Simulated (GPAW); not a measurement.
Crystal: CuCl2.

```
Cu Cl
1.0
     4.52065    0.00000    0.00000
     0.00000    4.52065    0.00000
     0.00000    0.00000    4.31771
Cu Cl
1 2
Direct
  0.00000 0.00000 0.00000
  0.00000 0.50000 0.00000
  0.50000 0.00000 0.00000
```

Measurements of this composition are mostly on another form, of space group No. 12.

* Program: GPAW 26.7.0
* Task: single point
* Functional: PBE
* Potentials or basis: GPAW PAW data sets (gpaw-data 1.2.1)
* Cutoff: 600 eV
* Basis: pw
* k mesh: 6 × 6 × 6
* Occupations: fermi-dirac, width 0.05 eV
* Spin: no spin polarisation

On this cell: pressure 0.6 GPa; largest force under 0.003 eV/Å; band gap on the k mesh none (metal or under the smearing width).

The same run follows on a disturbed copy (atoms moved at random, drawn with an rms of 0.05 Å):

```xyz
3
Lattice="4.5206 0.0000 0.0000 0.0000 4.5206 0.0000 0.0000 0.0000 4.3177" Properties=species:S:1:pos:R:3 pbc="T T T"
Cu   -0.0399    0.0011    0.0457
Cl    0.0392    2.2606    0.0001
Cl    2.2938    0.0344    0.0035
```

Question: What does the disturbed cell give?

Answer: The energy (extrapolated to zero smearing) moves by +6.2 meV/atom; pressure 0.7 GPa; largest force 0.634 eV/Å; band gap on the k mesh none (metal or under the smearing width).

Forces in eV/Å, atoms in the order of the input:
```
Cu   0.546 -0.049  0.039
Cl   0.088  0.065 -0.020
Cl  -0.634 -0.016 -0.019
```

Stress tensor (GPa, compression positive):
```
 1.37 -0.03  0.04
-0.03  0.69  0.00
 0.04  0.00  0.17
```

Caveats: with these Cu and Au data sets, volumes or pressures lay over 1.5 % or 2 GPa off other programs in two to four cells of ten; an odd number of electrons without spin polarisation forces a metal; a magnetic or distorted state may lie lower; the run has no spin polarisation; semilocal functionals often make such compounds metallic where correlation or magnetic order opens a gap, which also shifts bond lengths; this functional lacks dispersion, which binds the layers, so the pressure and a relaxed spacing across them are unreliable (some runs).

Of two timed runs behind this (PBE single point; inputs of 3 atoms), the shorter took 48 s of wall time and the longer 2.3 min, on one thread of AMD EPYC 7B13 (Zen 3). The hosts were shared, so the times are rough.
